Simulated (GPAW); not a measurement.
# AlRh (Pm-3m) in GPAW: convergence with smearing function

Aim: find how far smearing function must go before the results for AlRh settle, at PBE. This setting moves, with any that are tied to it; all else stays.

Everything below comes from runs of GPAW 26.7.0. Logs are shortened: lines on timing, memory, paths and dates and some standing lists are left out, and cuts for length are marked. The log counts tension as positive stress, the text compression.

## 1. The structure

The structure is cubic, space group Pm-3m (No. 221). Conventional cell: a = 2.977 Å, b = 2.977 Å, c = 2.977 Å, α = 90.00°, β = 90.00°, γ = 90.00°. Rh (site symmetry m-3m) is surrounded by 8 Al at 2.58 Å. Around Al (site symmetry m-3m) lie 8 Rh at 2.58 Å.

The cell comes from a database or a generator and needn't be the stable form of this composition.

## 2. With smearing function fermi-dirac

run.py

```python
from ase.dft.bandgap import bandgap
from ase.io import read, write
from ase.units import GPa
from gpaw import GPAW, PW

atoms = read('AlRh.xyz')

calc = GPAW(mode=PW(600),
            xc='PBE',
            kpts={'size': (9, 9, 9), 'gamma': True},
            occupations={'name': 'fermi-dirac', 'width': 0.1},
            nbands=19,
            convergence={'density': 1e-05, 'energy': 1e-05},
            maxiter=100,
            txt='gpaw.txt')
atoms.calc = calc
energy = atoms.get_potential_energy()
forces = atoms.get_forces()
stress = atoms.get_stress()
calc.write('gs.gpw')
write('result.traj', atoms)
print(f'Energy: {energy:.6f} eV')
print('Forces (eV/A):')
print(forces.round(4))
print('Stress (GPa):', (stress / GPa).round(3))
print('Fermi level:', round(calc.get_fermi_level(), 4), 'eV')
print(f'Gap: {bandgap(calc)[0]:.4f} eV, direct: {bandgap(calc, direct=True)[0]:.4f} eV')
```

AlRh.xyz

```xyz
2
Lattice="2.9773224700 0.0000000000 0.0000000000 0.0000000000 2.9773224700 0.0000000000 0.0000000000 0.0000000000 2.9773224700" Properties=species:S:1:pos:R:3 pbc="T T T"
Rh     1.4886612350      1.4886612350      1.4886612350
Al     0.0000000000      0.0000000000      0.0000000000
```

Potentials or basis: GPAW PAW data sets (gpaw-data 1.2.1), pw.

The run is started by

```bash
$ OMP_NUM_THREADS=1 python run.py
```

Run time: 10 s. Hardware: 1 thread of Intel Xeon Platinum 8488C (Sapphire Rapids), shared host; peak memory 0.14 GiB.

Results (log left out):

```
Free energy            : -13.1478 eV
Pressure               : 6.8 GPa
Band gap on the k mesh : none (metal or under the smearing width)
```

## 3. With smearing function gaussian

run.py: that of step 2 with these lines changed.

```diff
@@ -10,3 +10,3 @@
             kpts={'size': (9, 9, 9), 'gamma': True},
-            occupations={'name': 'fermi-dirac', 'width': 0.1},
+            occupations={'name': 'methfessel-paxton', 'order': 0, 'width': 0.1},
             nbands=19,
```

AlRh.xyz is that of step 2.

Potentials or basis: GPAW PAW data sets (gpaw-data 1.2.1), pw.

The run is started by

```bash
$ OMP_NUM_THREADS=1 python run.py
```

Wall time 10 s (1 thread of Intel Xeon Platinum 8488C (Sapphire Rapids), shared host); peak memory 0.15 GiB.

Results (log left out):

```
Free energy            : -13.1424 eV
Pressure               : 6.7 GPa
Band gap on the k mesh : none (metal or under the smearing width)
```

## 4. With smearing function marzari-vanderbilt

run.py: that of step 3 with these lines changed.

```diff
@@ -10,3 +10,3 @@
             kpts={'size': (9, 9, 9), 'gamma': True},
-            occupations={'name': 'methfessel-paxton', 'order': 0, 'width': 0.1},
+            occupations={'name': 'marzari-vanderbilt', 'width': 0.1},
             nbands=19,
```

AlRh.xyz is that of step 3.

The run is started by

```bash
$ OMP_NUM_THREADS=1 python run.py
```

Wall time 10 s (1 thread of Intel Xeon Platinum 8488C (Sapphire Rapids), shared host); peak memory 0.15 GiB.

Results (log left out):

| Item | Value |
| --- | --- |
| Free energy | -13.1413 eV |
| Pressure | 6.6 GPa |
| Band gap on the k mesh | none (metal or under the smearing width) |

## 5. With smearing function methfessel-paxton

run.py: that of step 4 with these lines changed.

```diff
@@ -10,3 +10,3 @@
             kpts={'size': (9, 9, 9), 'gamma': True},
-            occupations={'name': 'marzari-vanderbilt', 'width': 0.1},
+            occupations={'name': 'methfessel-paxton', 'width': 0.1, 'order': 1},
             nbands=19,
```

AlRh.xyz is that of step 4.

The run is started by

```bash
$ OMP_NUM_THREADS=1 python run.py
```

It took 10 s on 1 thread of Intel Xeon Platinum 8488C (Sapphire Rapids), shared host; peak memory 0.15 GiB.

The run converged. Its results:

| Item | Value |
| --- | --- |
| Free energy | -13.1417 eV |
| Pressure | 6.7 GPa |
| Band gap on the k mesh | none (metal or under the smearing width) |

## 6. With smearing function tetrahedron-method

run.py: that of step 5 with these lines changed.

```diff
@@ -10,3 +10,3 @@
             kpts={'size': (9, 9, 9), 'gamma': True},
-            occupations={'name': 'methfessel-paxton', 'width': 0.1, 'order': 1},
+            occupations={'name': 'tetrahedron-method'},
             nbands=19,
```

AlRh.xyz is that of step 5.

Potentials or basis: GPAW PAW data sets (gpaw-data 1.2.1), pw.

The run is started by

```bash
$ OMP_NUM_THREADS=1 python run.py
```

Run time: 10 s. Hardware: 1 thread of Intel Xeon Platinum 8488C (Sapphire Rapids), shared host; peak memory 0.15 GiB.

Results (log left out):

| Item | Value |
| --- | --- |
| Free energy | -13.1113 eV |
| Pressure | 6.8 GPa |
| Band gap on the k mesh | none (metal or under the smearing width) |

## 7. With smearing function improved-tetrahedron-method

run.py: that of step 6 with these lines changed.

```diff
@@ -10,3 +10,3 @@
             kpts={'size': (9, 9, 9), 'gamma': True},
-            occupations={'name': 'tetrahedron-method'},
+            occupations={'name': 'improved-tetrahedron-method'},
             nbands=19,
```

AlRh.xyz is that of step 6.

Potentials or basis: GPAW PAW data sets (gpaw-data 1.2.1), pw.

The run is started by

```bash
$ OMP_NUM_THREADS=1 python run.py
```

gpaw.txt:

```text
__  _  _
 | _ |_)|_||  |
 |__||  | ||/\| - 26.7.0

Input parameters:
  mode=PW(ecut=600.0),
  convergence={'density': 1e-05, 'energy': 1e-05},
  kpts=MonkhorstPack(size=(9, 9, 9), gamma=True),
  maxiter=100,
  nbands=19,
  occupations=Occupations(name='improved-tetrahedron-method'),
  xc=XC(name='PBE')

Diagonalizing LCAO Hamiltonian
Converting LCAO to pw mode
   .------.
  /|      |
 * |      |
 | |  Rh  |
 | .------.
 |/      /
 Al-----*

Atoms  # Å, Bohr magnetons
|   | symbol |        x |        y |        z |    initial magnetic moments |
|---|--------|----------|----------|----------|-----------------------------|
| 0 |     Rh | 1.488661 | 1.488661 | 1.488661 | ( 0.0000,  0.0000,  0.0000) |
| 1 |     Al | 0.000000 | 0.000000 | 0.000000 | ( 0.0000,  0.0000,  0.0000) |

Unit cell  # Å
| periodic |        x |        y |        z |  lengths |    angles |
|----------|----------|----------|----------|----------|-----------|
|      yes | 2.977322 | 0.000000 | 0.000000 | 2.977322 | 90.000000 |
|      yes | 0.000000 | 2.977322 | 0.000000 | 2.977322 | 90.000000 |
|      yes | 0.000000 | 0.000000 | 2.977322 | 2.977322 | 90.000000 |

Number of symmetries: 48
Symmetry operations  # r_c * U_cc + t_c -> r_c
|    | kind |            matrix            |
|----|------|------------------------------|
|  0 |  E   |  1, 0, 0,  0, 1, 0,  0, 0, 1 |
|  1 |  σ   |  1, 0, 0,  0, 1, 0,  0, 0,-1 |
|  2 |  σ   |  1, 0, 0,  0, 0, 1,  0, 1, 0 |
|  3 |  C4  |  1, 0, 0,  0, 0, 1,  0,-1, 0 |
|  4 |  C4  |  1, 0, 0,  0, 0,-1,  0, 1, 0 |
|  5 |  σ   |  1, 0, 0,  0, 0,-1,  0,-1, 0 |
|  6 |  σ   |  1, 0, 0,  0,-1, 0,  0, 0, 1 |
|  7 |  C2  |  1, 0, 0,  0,-1, 0,  0, 0,-1 |
|  8 |  σ   |  0, 1, 0,  1, 0, 0,  0, 0, 1 |
|  9 |  C2  |  0, 1, 0,  1, 0, 0,  0, 0,-1 |
| 10 |  C3  |  0, 1, 0,  0, 0, 1,  1, 0, 0 |
| 11 |  S6  |  0, 1, 0,  0, 0, 1, -1, 0, 0 |
| 12 |  S6  |  0, 1, 0,  0, 0,-1,  1, 0, 0 |
| 13 |  C3  |  0, 1, 0,  0, 0,-1, -1, 0, 0 |
| 14 |  C4  |  0, 1, 0, -1, 0, 0,  0, 0, 1 |
| 15 |  S4  |  0, 1, 0, -1, 0, 0,  0, 0,-1 |
| 16 |  C3  |  0, 0, 1,  1, 0, 0,  0, 1, 0 |
| 17 |  S6  |  0, 0, 1,  1, 0, 0,  0,-1, 0 |
[... 140 lines left out ...]
  Good broyden scale: 1.0
  Trust region scale: 1.0
  Backstep threshold: 4.0
  History deletion threshold: 6.0
  Fourier metric: weight=20.0, sigma=0.015

occupation numbers:
  TetrahedronMethod(rcell=[[0.3358722510161958, 0.0, 0.0], [0.0, 0.3358722510161958, 0.0], [0.0, 0.0, 0.3358722510161958]], size=[9, 9, 9], bz2ibzmap=[34, 33, 32, 31, 30, 31, 32, 33, 34, 33, 29, 28, 27, 26, 27, 28, 29, 33, 32, 28, 25, 24, 23, 24, 25, 28, 32, 31, 27, 24, 22, 21, 22, 24, 27, 31, 30, 26, 23, 21, 20, 21, 23, 26, 30, 31, 27, 24, 22, 21, 22, 24, 27, 31, 32, 28, 25, 24, 23, 24, 25, 28, 32, 33, 29, 28, 27, 26, 27, 28, 29, 33, 34, 33, 32, 31, 30, 31, 32, 33, 34, 33, 29, 28, 27, 26, 27, 28, 29, 33, 29, 19, 18, 17, 16, 17, 18, 19, 29, 28, 18, 15, 14, 13, 14, 15, 18, 28, 27, 17, 14, 12, 11, 12, 14, 17, 27, 26, 16, 13, 11, 10, 11, 13, 16, 26, 27, 17, 14, 12, 11, 12, 14, 17, 27, 28, 18, 15, 14, 13, 14, 15, 18, 28, 29, 19, 18, 17, 16, 17, 18, 19, 29, 33, 29, 28, 27, 26, 27, 28, 29, 33, 32, 28, 25, 24, 23, 24, 25, 28, 32, 28, 18, 15, 14, 13, 14, 15, 18, 28, 25, 15, 9, 8, 7, 8, 9, 15, 25, 24, 14, 8, 6, 5, 6, 8, 14, 24, 23, 13, 7, 5, 4, 5, 7, 13, 23, 24, 14, 8, 6, 5, 6, 8, 14, 24, 25, 15, 9, 8, 7, 8, 9, 15, 25, 28, 18, 15, 14, 13, 14, 15, 18, 28, 32, 28, 25, 24, 23, 24, 25, 28, 32, 31, 27, 24, 22, 21, 22, 24, 27, 31, 27, 17, 14, 12, 11, 12, 14, 17, 27, 24, 14, 8, 6, 5, 6, 8, 14, 24, 22, 12, 6, 3, 2, 3, 6, 12, 22, 21, 11, 5, 2, 1, 2, 5, 11, 21, 22, 12, 6, 3, 2, 3, 6, 12, 22, 24, 14, 8, 6, 5, 6, 8, 14, 24, 27, 17, 14, 12, 11, 12, 14, 17, 27, 31, 27, 24, 22, 21, 22, 24, 27, 31, 30, 26, 23, 21, 20, 21, 23, 26, 30, 26, 16, 13, 11, 10, 11, 13, 16, 26, 23, 13, 7, 5, 4, 5, 7, 13, 23, 21, 11, 5, 2, 1, 2, 5, 11, 21, 20, 10, 4, 1, 0, 1, 4, 10, 20, 21, 11, 5, 2, 1, 2, 5, 11, 21, 23, 13, 7, 5, 4, 5, 7, 13, 23, 26, 16, 13, 11, 10, 11, 13, 16, 26, 30, 26, 23, 21, 20, 21, 23, 26, 30, 31, 27, 24, 22, 21, 22, 24, 27, 31, 27, 17, 14, 12, 11, 12, 14, 17, 27, 24, 14, 8, 6, 5, 6, 8, 14, 24, 22, 12, 6, 3, 2, 3, 6, 12, 22, 21, 11, 5, 2, 1, 2, 5, 11, 21, 22, 12, 6, 3, 2, 3, 6, 12, 22, 24, 14, 8, 6, 5, 6, 8, 14, 24, 27, 17, 14, 12, 11, 12, 14, 17, 27, 31, 27, 24, 22, 21, 22, 24, 27, 31, 32, 28, 25, 24, 23, 24, 25, 28, 32, 28, 18, 15, 14, 13, 14, 15, 18, 28, 25, 15, 9, 8, 7, 8, 9, 15, 25, 24, 14, 8, 6, 5, 6, 8, 14, 24, 23, 13, 7, 5, 4, 5, 7, 13, 23, 24, 14, 8, 6, 5, 6, 8, 14, 24, 25, 15, 9, 8, 7, 8, 9, 15, 25, 28, 18, 15, 14, 13, 14, 15, 18, 28, 32, 28, 25, 24, 23, 24, 25, 28, 32, 33, 29, 28, 27, 26, 27, 28, 29, 33, 29, 19, 18, 17, 16, 17, 18, 19, 29, 28, 18, 15, 14, 13, 14, 15, 18, 28, 27, 17, 14, 12, 11, 12, 14, 17, 27, 26, 16, 13, 11, 10, 11, 13, 16, 26, 27, 17, 14, 12, 11, 12, 14, 17, 27, 28, 18, 15, 14, 13, 14, 15, 18, 28, 29, 19, 18, 17, 16, 17, 18, 19, 29, 33, 29, 28, 27, 26, 27, 28, 29, 33, 34, 33, 32, 31, 30, 31, 32, 33, 34, 33, 29, 28, 27, 26, 27, 28, 29, 33, 32, 28, 25, 24, 23, 24, 25, 28, 32, 31, 27, 24, 22, 21, 22, 24, 27, 31, 30, 26, 23, 21, 20, 21, 23, 26, 30, 31, 27, 24, 22, 21, 22, 24, 27, 31, 32, 28, 25, 24, 23, 24, 25, 28, 32, 33, 29, 28, 27, 26, 27, 28, 29, 33, 34, 33, 32, 31, 30, 31, 32, 33, 34], parallel_layout=<1x1x1>)

poisson solver:
  ecut: 4800.0  # eV

xc functional:
  name: PBE with 2 nearest neighbor stencil

convergence criteria:
- Maximum integral of absolute [dens]ity change: 1e-05 electrons / valence electron
- Maximum [total energy] change in last 3 cyles: 1e-05 eV / valence electron
- Maximum integral of absolute [eigenst]ate change: 4e-08 eV^2 / valence electron
maximum number of iterations: 100

SCF iterations
|iter     | |      energy | eigst |  dens |
|---------|-|-------------|-------|-------|
|iter:   1| |  -13.785555 | +0.45 |       |
|iter:   2| |  -13.567455 | -2.39 | -1.03 |
|iter:   3| |  -13.155135 | -1.91 | -1.10 |
|iter:   4| |  -13.142249 | -3.12 | -1.67 |
|iter:   5| |  -13.139916 | -2.98 | -1.87 |
|iter:   6| |  -13.140178 | -4.80 | -2.79 |
|iter:   7| |  -13.140245 | -5.08 | -3.14 |
|iter:   8| |  -13.140243c| -7.31 | -4.12 |
|iter:   9| |  -13.140240c| -7.79c| -4.41 |
|iter:  10| |  -13.140240c| -8.47c| -5.90c|

Converged in 10 steps
Energy contributions relative to reference atoms: (reference = -136738.070265)

Energy contributions:
  Kinetic:           6.858822
  Coulomb:          -6.203545
  Zero:             -0.049723
  External:          0.000000
  Xc:              -13.745794
  Entropy:           0.000000
  Spinorbit:         0.000000
  ----------------------------
  Free energy:     -13.140240
  Extrapolated:    -13.140240

dipole moment: (-5.082398, -5.082398, -5.082398)  # |e|*Ang

Fermi level: 11.185
Eigenvalues  # (at kpt = [0.000, 0.000, 0.000])
| band index |      eig [eV] | occ [0-2] |
|------------|---------------|-----------|
|          0 |       -35.627 |     2.000 |
|          1 |       -35.627 |     2.000 |
|          2 |       -35.627 |     2.000 |
|          3 |         0.256 |     2.000 |
|          4 |         6.158 |     2.000 |
|          5 |         6.158 |     2.000 |
[... 9 lines left out ...]
|         15 |        30.748 |     0.000 |
|         16 |        30.748 |     0.000 |
|        ... |               |           |
|         18 |        31.747 |     0.000 |

No gap
No difference between direct/indirect transitions

Forces  # eV/Ang
|        x |        y |        z |
|----------|----------|----------|
| -0.00000 | -0.00000 |  0.00000 |  # Rh   0
| -0.00000 | -0.00000 | -0.00000 |  # Al   1

Stress tensor  # eV/Ang^3
|         x |         y |         z |
|-----------|-----------|-----------|
| -0.041546 | -0.000000 |  0.000000 |
| -0.000000 | -0.041546 |  0.000000 |
|  0.000000 |  0.000000 | -0.041546 |

# Writing to gs.gpw (mode='')
```

It took 10 s on 1 thread of Intel Xeon Platinum 8488C (Sapphire Rapids), shared host; peak memory 0.15 GiB.

What came out:

| Quantity | Value |
| --- | --- |
| Free energy | -13.1402 eV |
| Pressure | 6.7 GPa |
| Band gap on the k mesh | none (metal or under the smearing width) |

## 8. The series at a glance

```tsv
smearing function	energy less the tightest run, at zero smearing (meV/atom)	pressure (GPa)	SCF cycles	CPU time (s)	peak memory (GiB)
fermi-dirac	0.03	6.77	10	10	0.14
gaussian	-0.77	6.66	10	10	0.15
marzari-vanderbilt	-0.52	6.64	10	10	0.15
methfessel-paxton	-0.69	6.65	10	10	0.15
tetrahedron-method	14.47	6.81	10	10	0.15
improved-tetrahedron-method	0.00	6.66	10	10	0.15
```

Not settled before the last step: the energy (to 1 meV/atom), the pressure (to 0.1 GPa). Narrower smearing needs a denser k mesh, so at a fixed mesh the narrowest width isn't the most accurate. The tightest run that finished is the yardstick and may itself not be fully converged.
